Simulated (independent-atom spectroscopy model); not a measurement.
SrCuSb: electron backscattering and penetration

Material: SrCuSb, density 5.771 g/cm³ (from a DFT-relaxed cell). Simulated by single-scattering Monte Carlo in a thick homogeneous target (6000 tracks per energy, so values carry statistical noise): Dirac partial-wave elastic cross sections of free atoms and continuous slowing down by the Joy-Luo formula, without straggling or secondary electrons. Tracks are followed down to 3 % of the beam energy or 100 eV, whichever is larger.

Input settings:

```yaml
task: "sem"
elements: ["Sr", "Cu", "Sb"]
counts: [1, 1, 1]
density: 5.771   # g/cm^3
beam_energy: [10, 15, 20]   # keV
tilt: 45   # deg
```

Beam tilt 45° from the normal.

```csv
beam (keV),backscatter coefficient,mean exit energy / beam energy,depth holding 99 % of tracks (nm),median deposition depth (nm),radius holding 90 % of exits (nm)
10,0.46,0.76,490,140,290
15,0.47,0.76,960,270,560
20,0.46,0.76,1500,430,890
```

Run: 1.3 s of CPU time on 1 thread of Intel(R) Xeon(R) Processor @ 2.60GHz (shared host), peak memory 0.87 GiB.
